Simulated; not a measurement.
SmAg:

```
Sm Ag
1.0
     3.67300    0.00000    0.00000
     0.00000    3.67300    0.00000
     0.00000    0.00000    3.67300
Sm Ag
1 1
Direct
  0.50000 0.50000 0.50000
  0.00000 0.00000 0.00000
```

A run of the program on this cell left the log below. Logs are shortened: lines on timing, memory, paths and dates and some standing lists are left out, and cuts for length are marked.

```text
Warning: where an SCF of this run starts from atoms to list the orders of its open shells, Sm (site 0, from 0) starts with 5.22 μB on its 4f shell, in the place of the 5.00 μB that the deck gives it: an open f shell starts with all that it can hold by Hund's first rule. To start from spheres of the given moment, type scf.initial_density.shell_occupations: []
Warning: RAYON_NUM_THREADS=2 ignored (pool sized by the plan → 2); use --threads N
band count auto-derived: 25 (N_el = 35.0; filled up to band 18; 24 by the electrons, moments and atoms)
Engine: dft, aarch64-unknown-linux-gnu
Pseudopotentials: kind: paw
Pseudopotential: Sm, paw, valence charge 16, recommended cutoff 420 eV (normal), Sm.paw
Pseudopotential: Ag, paw, valence charge 19, recommended cutoff 420 eV (normal), Ag.paw
Functional definition: PBE
  parameter kappa = 0.804
  parameter beta = 0.06672455060314922
  exchange = pbe_x(kappa = kappa, mu = beta*pi^2/3)
  correlation = pbe_c(beta = beta)
Crystal: 2 atoms, lattice volume = 49.552 Å³
Basis set: ecut = 420 eV, 949 PW (Γ), exchange–correlation on 50×50×50 points (8 copies of the dense FFT grid, shifted against one another)
Bands: 25, of which v1, the nominal top of the filled ones, is band 18 counted from 1 (17 counted from 0)
Symmetry: 48 space group operations
Space group: Pm-3m (ITA 221), of the structure as read, at distance tolerance 3.7e-5 Å
Magnetic group: BNS 221.92 (UNI 1594), of the structure as read, at distance tolerance 3.7e-5 Å
k-points: 20 of 343
Non-local potential: Sm, projectors of the file, l = 0: 3, l = 1: 2, l = 2: 2, l = 3: 3
Non-local potential: Ag, projectors of the file, l = 0: 3, l = 1: 2, l = 2: 2, l = 3: 1
PAW form: soft (Blöchl's): semilocal exchange-correlation on the pseudo side does not see the compensation charge
PAW one-centre angular grid: Sm, 590 points (default); XC on 64 Gauss nodes
PAW one-centre angular grid: Ag, 590 points (default); XC on 64 Gauss nodes
Initial density: superposition of atomic densities (chi_scale 0.1, normalization cell, long waves kept (reshape's long-wave potential 0.00 eV rms))
Starting moments: Σ|m| = 5 μB on 1 of 2 sites
Initial wavefunctions: pseudopotential atomic-orbital guess
Functional: x = pbe(κ = 0.804, μ = 0.2195149727645171), c = pbe(β = 0.06672455060314922)
[... 113 lines left out ...]
E sigma→0 (E₀):  -15835.634497 eV
Entropy (-TS):   -0.075817 eV (-37.908 meV/atom)
Fermi energy:    13.353906 eV
--- Per-component energies (eV) ---
  E_band       = -297.114286
  E_kinetic    = 861.364123
  E_local      = -4160.947749  (includes V_loc(G=0)·N_el)
  E_nonlocal   = 481.700475
  E_hartree    = 1788.029781
  E_xc         = -361.106042
  E_vxc        = -427.371137  (∫ρ·V_xc dr)
  E_paw        = -10128.148571  (= ΣΔE_a)
  E_vpaw       = -627.919712  (= ΣTr[D̂ρ^β])
  E_aug_tail   = 0.000311  (compensation charges beyond the density's cutoff)
  E_ewald      = -4316.488916
  E_smearing   = -0.075817  (= −TS)
  E_closure    = 0.000000  (closes the sum)
  Σ components = -15835.672405   (vs F -15835.672405, Δ=0.00e0)
--- Forces (eV/Å), atoms counted from 1 ---
  atom   1  Sm    -0.00000000     0.00000000     0.00000000
  atom   2  Ag    -0.00000000     0.00000000     0.00000000
  max |Σ_I F_I| component: 4.14e-30 eV/Å
--- Stress (GPa, compression-positive) ---
        1.998774      -0.000000       0.000000
       -0.000000       1.998774      -0.000000
        0.000000      -0.000000       1.998774
  P = ⅓ Tr σ = 1.9988 GPa (19.988 kbar)
--- Band table (eV; the first three rows and the last of 40) ---
  k-point 0 ↑: bands = ["-78.9732", "-42.4308", "-42.4308", "-42.4308", "-26.7187", "-6.1314", "-6.1314", "-6.1314", "7.6090", "8.1217", "8.1217", "8.7909", "8.7909", "8.7909", "12.9081", "12.9815", "12.9815", "12.9815", "13.2665", "13.2665", "13.2665", "14.1046", "14.1046", "18.3161", "18.3161"]
  k-point 1 ↑: bands = ["-78.9731", "-42.4313", "-42.4307", "-42.4307", "-26.7140", "-6.2185", "-6.1253", "-6.1253", "7.9248", "8.1611", "8.2350", "8.7749", "8.7749", "8.7999", "12.9156", "12.9448", "12.9983", "12.9983", "13.2672", "13.2806", "13.2806", "14.0596", "14.1162", "17.1818", "17.1818"]
  k-point 2 ↑: bands = ["-78.9731", "-42.4326", "-42.4306", "-42.4306", "-26.7034", "-6.4075", "-6.1115", "-6.1115", "8.2528", "8.4314", "8.7412", "8.7412", "8.8201", "8.8625", "12.8365", "12.9329", "13.0441", "13.0441", "13.2702", "13.3141", "13.3141", "13.5442", "13.9514", "15.9927", "15.9927"]
  k-point 19 ↓: bands = ["-78.9717", "-42.4329", "-42.4329", "-42.4329", "-24.0398", "-4.5117", "-4.5109", "-4.5109", "8.5599", "8.6234", "8.6234", "9.1081", "9.1081", "12.1300", "12.7928", "12.7928", "15.2556", "16.8905", "16.9039", "16.9039", "16.9687", "16.9687", "16.9728", "18.0794", "19.6089"]
--- Relaxed structure (4 steps of the walk, 4 accepted, 2 SCFs on fresh bases) ---
  F+E_penalty+E_count = -15835.67240501 eV   max|allowed force component| = 1.118e-30 eV/Å   (the final SCF, on the basis selected at the relaxed cell)
  cell:  # Å, volume = 52.0312 Å³
    - [3.733258394443414, -2.668215443786483e-34, 3.811736348266404e-34]
    - [-7.804028628819111e-34, 3.733258394443414, -1.4444474582904269e-34]
    - [2.5277830520082475e-34, -1.4444474582904269e-34, 3.733258394443414]
  atoms:
    - { symbol: Sm, position: [0.5, 0.5, 0.5] }
    - { symbol: Ag, position: [-1.5020383392853245e-36, 4.369566077643119e-36, 0.0] }
```

Problem. Write the input and the command behind it.

Solution. Relaxation of cell and atoms with PBE, collinear spin, ferromagnetic start. The files as run (others can give the same):

input.yaml
```yaml
crystal:
  lattice:
    - [3.673, 0.0, 0.0]
    - [0.0, 3.673, 0.0]
    - [0.0, 0.0, 3.673]
  atoms:
    - { symbol: Sm, position: [0.5, 0.5, 0.5], spin: 5.0 }
    - { symbol: Ag, position: [0.0, 0.0, 0.0] }
hamiltonian:
  xc: pbe
  pseudopotentials: { kind: paw }
magnetization:
  spin_polarized: true
kpoints:
  mp_grid: { grid: [7, 7, 7] }
scf:
  occupations: { method: fermi_dirac, width: 0.05 }
output:
  forces: true
  stress: true
  eigenvalues: true
  write_density: true
  write_potential: true
  elf: true
  volumetric_format: npy
relax:
  f_tol: 0.01
  max_steps: 40
  cell: { stress_tol: 0.05, p_target: 2.0 }
```

Potentials or basis: built-in PAW.
Command:
```console
$ dft run input.yaml --threads 2 --pin off --max-ram 5632MiB --backend cpu --events-out ev --progress --plain --runs-dir out
```

Caveat: the magnetic or orbital state may not be the lowest; the plane-wave basis is chosen anew once the cell has moved, so the energies of steps on either side of that aren't comparable; spin-orbit coupling is left out, which moves the levels of the heavy elements; without U or exact exchange the f levels are misplaced, which can close gaps and shift moments and volumes.

The PBE cell relaxation behind this (2 atoms in its input) took 17 s of wall time on 2 threads of Arm Neoverse V1, with a peak memory of 0.35 GiB. The host was shared with other jobs. The program was a development build.
